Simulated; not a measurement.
Before relaxation, N over the place (1/3, 2/3) of the surface cell, counted from the highest slab atom, its height relaxed (Al, Fm-3m (No. 225), (1 1 1) face):

```
CELL_PARAMETERS angstrom
2.83943 0.00000 0.00000
-1.41971 2.45902 0.00000
0.00000 0.00000 25.95515
ATOMIC_POSITIONS crystal
Al 0.66667 0.33333 0.32749
Al 0.33333 0.66667 0.41681
Al 0.00000 0.00000 0.50507
Al 0.66667 0.33333 0.59469
N 0.00000 0.00000 0.63321
```

Method: DFT PBEsol, scalar-relativistic, plane waves, PAW. Settings: cutoff 420 eV, Γ-centred mesh 12×12×1 on the computed 5-atom cell, Gaussian smearing of 0.10 eV; no spin polarisation. A dipole correction removes the field between periodic images along c.

Atoms 1, 2, 3, 4 (counted from 1) are held. Atom 5 may move along c only. The cell is fixed. Force threshold 0.02 eV/Å.

```tsv
step	E − E_final (eV)	largest force (eV/Å)
1	1.297	3.595
2	0.875	3.096
3	0.347	2.269
4	0.045	0.766
5	0.006	0.254
6	0.000	0.025
7	0.000	0.001
```

Problem. What is the final structure?

Solution.
```
CELL_PARAMETERS angstrom
2.83943 0.00000 0.00000
-1.41971 2.45902 0.00000
0.00000 0.00000 25.95515
ATOMIC_POSITIONS crystal
Al 0.66667 0.33333 0.32749
Al 0.33333 0.66667 0.41681
Al 0.00000 0.00000 0.50507
Al 0.66667 0.33333 0.59469
N 0.00000 0.00000 0.60852
```

The end is the local minimum or symmetric point that this start leads to.

Wall time of the runs: PBEsol cell relaxation, 1.8 s on 4 threads; PBEsol relaxation (2 runs, 4 to 5 atoms), 17 to 79 s each on one thread. They ran on Arm Neoverse V1 (where recorded). The times give a sense of scale, and aren't a controlled comparison. Some hosts were shared with other jobs. The program was a development build.
